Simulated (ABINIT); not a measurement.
# AlRh (Pm-3m) in ABINIT: band structure with PBEsol

Aim: the band structure of AlRh with PBEsol.

Everything below comes from runs of ABINIT 10.8.3 (patched build). Logs are shortened: lines on timing, memory, paths and dates and some standing lists are left out, and cuts for length are marked. The log counts tension as positive stress, the text compression.

**1. The crystal as given**

The structure is cubic, space group Pm-3m (No. 221). The conventional cell has a = 2.977 Å, b = 2.977 Å, c = 2.977 Å, α = 90.00°, β = 90.00°, γ = 90.00°. Rh (site symmetry m-3m) is surrounded by 8 Al at 2.58 Å. Around Al (site symmetry m-3m) lie 8 Rh at 2.58 Å.

The cell comes from a database or a generator and needn't be the stable form of this composition.

**2. Band structure, PBEsol**

Input file run.abi:

```
# Datasets: ground state, then fixed potential
ndtset 2

# Pseudopotentials
pp_dirpath "./"
pseudos "Rh.upf, Al.upf"

# Structure
acell 5.626324053 5.626324053 5.626324053
rprim
     1.0000000000     0.0000000000     0.0000000000
     0.0000000000     1.0000000000     0.0000000000
     0.0000000000     0.0000000000     1.0000000000
ntypat 2
znucl 45 13
natom 2
typat 1 2
xcart
     1.4886612350     1.4886612350     1.4886612350
     0.0000000000     0.0000000000     0.0000000000 Angstrom

# Plane-wave basis
ecut 44.0

# Exchange and correlation
ixc -116133

# Bands and occupations
occopt 3
tsmear 0.05 eV

# SCF cycle
nstep 100

# Output
iomode 3
prtwf 0
prteig 0
prtebands 0
prtden1 1
prtvha1 1
prtvclmb1 1
prtpot1 1
prtelf1 1

# Dataset 1
kptopt1 1
ngkpt1 9 9 9
nshiftk1 1
shiftk1 0.0 0.0 0.0
nband1 14
tolvrs1 1.0e-10

# Dataset 2: bands along G-X-M-G-R-X
iscf2 -2
getden2 1
nband2 20
nbdbuf2 4
tolwfr2 1.0e-11
kptopt2 -5
ndivsm2 5
prteig2 1
kptbounds2
     0.0000000000     0.0000000000     0.0000000000
     0.0000000000     0.5000000000     0.0000000000
     0.5000000000     0.5000000000     0.0000000000
     0.0000000000     0.0000000000     0.0000000000
     0.5000000000     0.5000000000     0.5000000000
     0.0000000000     0.5000000000     0.0000000000
```

Potentials or basis: PseudoDojo NC SR PBEsol v0.4.1 standard.

Started as:

```console
> abinit run.abi > log 2>&1
```

run.abo:

```text
.Version 10.8.3 of ABINIT
 DATASET    1 : space group Pm -3 m (#221); Bravais cP (primitive cubic)
================================================================================
 Values of the parameters that define the memory need for DATASET  1.
     intxc =       0    ionmov =       0      iscf =       7    lmnmax =       6
     lnmax =       6     mgfft =      36  mpssoang =       3    mqgrid =    3001
     natom =       2  nloc_mem =       1    nspden =       1   nspinor =       1
    nsppol =       1      nsym =      48    n1xccc =    2501    ntypat =       2
    occopt =       3   xclevel =       2
       mpw =        2498          nfft =       46656          nkpt =          35
================================================================================
================================================================================

 DATASET    2 : space group Pm -3 m (#221); Bravais cP (primitive cubic)
================================================================================
 Values of the parameters that define the memory need for DATASET  2.
     intxc =       0    ionmov =       0      iscf =      -2    lmnmax =       6
     lnmax =       6     mgfft =      36  mpssoang =       3    mqgrid =    3001
     natom =       2  nloc_mem =       1    nspden =       1   nspinor =       1
    nsppol =       1      nsym =      48    n1xccc =    2501    ntypat =       2
    occopt =       3   xclevel =       2
       mpw =        2505          nfft =       46656          nkpt =          34
================================================================================
================================================================================

--------------------------------------------------------------------------------
------------- Echo of variables that govern the present computation ------------
--------------------------------------------------------------------------------
 -outvars: echo values of preprocessed input variables --------
            acell      5.6263240530E+00  5.6263240530E+00  5.6263240530E+00 Bohr
              amu      1.02905500E+02  2.69815390E+01
             ecut      4.40000000E+01 Hartree
           getden1          0
           getden2          1
             iscf1          7
             iscf2         -2
              ixc     -116133
           jdtset        1    2
           kptopt1          1
           kptopt2         -5
         kptrlatt        9    0    0      0    9    0      0    0    9
          kptrlen1     5.06369165E+01
          kptrlen2     3.00000000E+01
            natom           2
            nband1         14
            nband2         20
           nbdbuf1          0
           nbdbuf2          4
           ndtset           2
           ndivsm1          0
           ndivsm2          5
            ngfft          36      36      36
             nkpt1         35
             nkpt2         34
            nstep         100
             nsym          48
           ntypat           2
           occopt           3
        prtebands           0
           prteig1          0
           prteig2          1
           prtelf1          1
           prtelf2          0
           prtpot1          1
           prtpot2          0
         prtvclmb1          1
         prtvclmb2          0
           prtvha1          1
           prtvha2          0
            prtwf           0
           shiftk1     0.00000000E+00  0.00000000E+00  0.00000000E+00
           shiftk2     5.00000000E-01  5.00000000E-01  5.00000000E-01
          spgroup         221
           tolvrs1     1.00000000E-10
           tolvrs2     0.00000000E+00
           tolwfr1     0.00000000E+00
[... 203 lines left out ...]
 R(2)=  0.0000000  5.6263241  0.0000000  G(2)=  0.0000000  0.1777359  0.0000000
 R(3)=  0.0000000  0.0000000  5.6263241  G(3)=  0.0000000  0.0000000  0.1777359
 Unit cell volume ucvol=  1.7810423E+02 bohr^3
 Angles (23,13,12)=  9.00000000E+01  9.00000000E+01  9.00000000E+01 degrees

 getcut: wavevector=  0.0000  0.0000  0.0000  ngfft=  36  36  36
         ecut(hartree)=     44.000   => boxcut(ratio)=   2.14282
--------------------------------------------------------------------------------

================================================================================
 Non-SCF case, kpt    1 (  0.00000  0.00000  0.00000), residuals and eigenvalues=
  1.55E-12  8.53E-12  5.58E-12  3.80E-12  2.18E-12  2.73E-12  6.50E-12  2.64E-12
  3.91E-12  1.89E-12  3.33E-12  4.58E-12  4.65E-12  5.00E-12  1.95E-12  4.87E-12
  6.09E-12  2.33E-06  7.13E-05  2.68E-10
 -2.3915E+00 -1.2112E+00 -1.2112E+00 -1.2112E+00  1.0540E-01  3.2104E-01
  3.2104E-01  4.4200E-01  4.4200E-01  4.4200E-01  6.9015E-01  6.9015E-01
  6.9015E-01  8.5711E-01  8.5711E-01  1.0122E+00  1.2169E+00  1.2169E+00
  1.2169E+00  1.2607E+00
 Non-SCF case, kpt    2 (  0.00000  0.10000  0.00000), residuals and eigenvalues=
  9.35E-12  2.59E-12  7.45E-12  8.29E-12  2.08E-12  7.65E-12  2.48E-12  2.39E-12
  1.93E-12  7.62E-12  9.35E-12  5.30E-12  3.33E-12  4.29E-12  3.50E-12  2.62E-12
  7.32E-08  3.03E-07  2.17E-06  3.31E-04
 -2.3914E+00 -1.2118E+00 -1.2112E+00 -1.2112E+00  1.1235E-01  3.2322E-01
  3.2335E-01  4.3514E-01  4.3514E-01  4.4271E-01  6.5373E-01  7.0268E-01
[... 244 lines left out ...]
  2.13E-12  6.18E-12  8.16E-12  5.39E-12  3.71E-12  4.51E-12  3.40E-12  2.95E-12
  6.83E-12  7.17E-11  4.36E-09  1.55E-06
 -2.3910E+00 -1.2167E+00 -1.2110E+00 -1.2110E+00  2.5195E-01  2.5842E-01
  3.5022E-01  3.7967E-01  3.9498E-01  4.4354E-01  5.1478E-01  7.5022E-01
  8.5099E-01  8.6325E-01  8.7644E-01  9.4277E-01  1.0035E+00  1.1138E+00
  1.1616E+00  1.2090E+00
 Non-SCF case, kpt   34 (  0.00000  0.50000  0.00000), residuals and eigenvalues=
  1.81E-12  5.87E-12  2.30E-12  5.14E-12  4.63E-12  4.24E-12  2.11E-12  5.70E-12
  5.69E-12  3.04E-12  4.25E-12  3.85E-12  5.40E-12  4.52E-12  3.04E-12  5.43E-12
  1.72E-12  6.29E-12  1.04E-08  3.46E-07
 -2.3911E+00 -1.2167E+00 -1.2108E+00 -1.2108E+00  2.4431E-01  2.5976E-01
  3.4653E-01  3.8632E-01  3.8632E-01  4.4970E-01  5.1506E-01  7.5079E-01
  8.7135E-01  8.7135E-01  9.2391E-01  9.2391E-01  9.6446E-01  1.0720E+00
  1.1721E+00  1.2101E+00

--- !ResultsGS
iteration_state: {dtset: 2, }
comment   : Summary of ground state results
lattice_vectors:
- [  5.6263241,   0.0000000,   0.0000000, ]
- [  0.0000000,   5.6263241,   0.0000000, ]
- [  0.0000000,   0.0000000,   5.6263241, ]
lattice_lengths: [   5.62632,    5.62632,    5.62632, ]
lattice_angles: [ 90.000,  90.000,  90.000, ] # degrees, (23, 13, 12)
lattice_volume:   1.7810423E+02
convergence: {deltae:  0.000E+00, res2:  0.000E+00, residm:  9.959E-12, diffor:  0.000E+00, }
etotal    :  -1.19616333E+02
entropy   :   0.00000000E+00
fermie    :   5.02019647E-01
cartesian_stress_tensor: null
pressure_GPa: null
xred      :
- [  5.0000E-01,   5.0000E-01,   5.0000E-01, Rh]
- [  3.3870E-10,   3.3870E-10,   3.3870E-10, Al]
cartesian_forces: null
force_length_stats: {min: null, max: null, mean: null, }
...

 Integrated electronic density in atomic spheres:
 ------------------------------------------------
 Atom  Sphere_radius  Integrated_density
    1        2.00000         14.15928866
    2        2.00000          0.95281719
================================================================================

 ----iterations are completed or convergence reached----

 Mean square residual over all n,k,spin=   45.154E-13; max=  99.592E-13
 reduced coordinates (array xred) for    2 atoms
       0.500000000339      0.500000000339      0.500000000339
       0.000000000339      0.000000000339      0.000000000339

 cartesian coordinates (angstrom) at end:
    1      1.48866123500000     1.48866123500000     1.48866123500000
    2      0.00000000100842     0.00000000100842     0.00000000100842
 length scales=  5.626324053000  5.626324053000  5.626324053000 bohr
              =  2.977322467983  2.977322467983  2.977322467983 angstroms
 Eigenvalues (hartree) for nkpt=  34  k points:
 kpt#   1, nband= 20, wtk=  1.00000, kpt=  0.0000  0.0000  0.0000 (reduced coord)
  -2.39146   -1.21124   -1.21124   -1.21124    0.10540    0.32104    0.32104    0.44200
   0.44200    0.44200    0.69015    0.69015    0.69015    0.85711    0.85711    1.01219
   1.21690    1.21690    1.21693    1.26069
 kpt#   2, nband= 20, wtk=  1.00000, kpt=  0.0000  0.1000  0.0000 (reduced coord)
  -2.39142   -1.21177   -1.21120   -1.21120    0.11235    0.32322    0.32335    0.43514
   0.43514    0.44271    0.65373    0.70268    0.70268    0.84548    0.88490    1.03534
   1.17604    1.17604    1.21535    1.25061
 kpt#   3, nband= 20, wtk=  1.00000, kpt=  0.0000  0.2000  0.0000 (reduced coord)
  -2.39133   -1.21315   -1.21108   -1.21108    0.13264    0.32690    0.32915    0.41926
   0.41926    0.44461    0.59144    0.73566    0.73566    0.81696    0.91984    1.10652
   1.10652    1.10659    1.21272    1.22480
 kpt#   4, nband= 20, wtk=  1.00000, kpt=  0.0000  0.3000  0.0000 (reduced coord)
  -2.39121   -1.21485   -1.21094   -1.21094    0.16463    0.32110    0.33698    0.40251
   0.40251    0.44698    0.54251    0.78103    0.78103    0.78456    0.94195    1.03473
   1.03473    1.15949    1.19820    1.21315
 kpt#   5, nband= 20, wtk=  1.00000, kpt=  0.0000  0.4000  0.0000 (reduced coord)
[... 105 lines left out ...]
   0.40729    0.45290    0.51820    0.74187    0.74949    0.79412    0.79917    0.98363
   1.07393    1.17962    1.22776    1.24595
 kpt#  32, nband= 20, wtk=  1.00000, kpt=  0.1429  0.5000  0.1429 (reduced coord)
  -2.39093   -1.21650   -1.21172   -1.21168    0.25656    0.27358    0.36130    0.36249
   0.41860    0.42645    0.51524    0.74946    0.80972    0.81956    0.83741    0.99537
   1.02827    1.14456    1.20292    1.21614
 kpt#  33, nband= 20, wtk=  1.00000, kpt=  0.0714  0.5000  0.0714 (reduced coord)
  -2.39104   -1.21667   -1.21103   -1.21102    0.25195    0.25842    0.35022    0.37967
   0.39498    0.44354    0.51478    0.75022    0.85099    0.86325    0.87644    0.94277
   1.00353    1.11378    1.16161    1.20900
 kpt#  34, nband= 20, wtk=  1.00000, kpt=  0.0000  0.5000  0.0000 (reduced coord)
  -2.39107   -1.21674   -1.21078   -1.21078    0.24431    0.25976    0.34653    0.38632
   0.38632    0.44970    0.51506    0.75079    0.87135    0.87135    0.92391    0.92391
   0.96446    1.07204    1.17215    1.21008

== END DATASET(S) ==============================================================
================================================================================

 -outvars: echo values of variables after computation  --------
            acell      5.6263240530E+00  5.6263240530E+00  5.6263240530E+00 Bohr
           etotal1    -1.1961633280E+02
            fcart1    -0.0000000000E+00 -0.0000000000E+00 -0.0000000000E+00
                      -0.0000000000E+00 -0.0000000000E+00 -0.0000000000E+00
           strten1     3.9684719916E-05  3.9684719916E-05  3.9684719916E-05
                       0.0000000000E+00  0.0000000000E+00  0.0000000000E+00
           xangst      1.4886612350E+00  1.4886612350E+00  1.4886612350E+00
                       1.0084232889E-09  1.0084232889E-09  1.0084232889E-09
             xred      5.0000000034E-01  5.0000000034E-01  5.0000000034E-01
                       3.3870140026E-10  3.3870140026E-10  3.3870140026E-10
 Calculation completed.
```

It took 53 s on 1 thread of Arm Neoverse V2, shared host; peak memory 0.1 GiB.

What came out:

| Quantity | Value |
| --- | --- |
| Free energy | -3254.9262 eV |
| Pressure | -1.2 GPa |
| Band gap on the k mesh | none (metal or under the smearing width) |
| Valence electrons inside the program's atomic spheres | Rh 14.16; Al 0.95 |

Levels at the corners of the path, in eV from the Fermi level:
| point | band 8 | band 9 | band 10 | band 11 | band 12 | band 13 |
| --- | --- | --- | --- | --- | --- | --- |
| Γ | -1.63 | -1.63 | -1.63 | 5.12 | 5.12 | 5.12 |
| X | -3.15 | -3.15 | -1.42 | 0.35 | 6.77 | 10.05 |
| M | -2.79 | -2.49 | -2.49 | -0.47 | 3.53 | 4.49 |
| Γ | -1.63 | -1.63 | -1.63 | 5.12 | 5.12 | 5.12 |
| R | -0.40 | -0.40 | 1.86 | 2.90 | 2.90 | 2.90 |
| X | -3.15 | -3.15 | -1.42 | 0.35 | 6.77 | 10.05 |

**3. The reference run**

An earlier run on the cell as given: functional PBEsol; potentials or basis PseudoDojo NC SR PBEsol v0.4.1 standard; cutoff 1197 eV; k mesh 9 × 9 × 9; occupations fermi-dirac, width 0.05 eV; no spin polarisation.

- Pressure: -1.2 GPa
- Band gap on the k mesh: none (metal or under the smearing width)
- Valence electrons inside the program's atomic spheres: Rh 14.16; Al 0.95
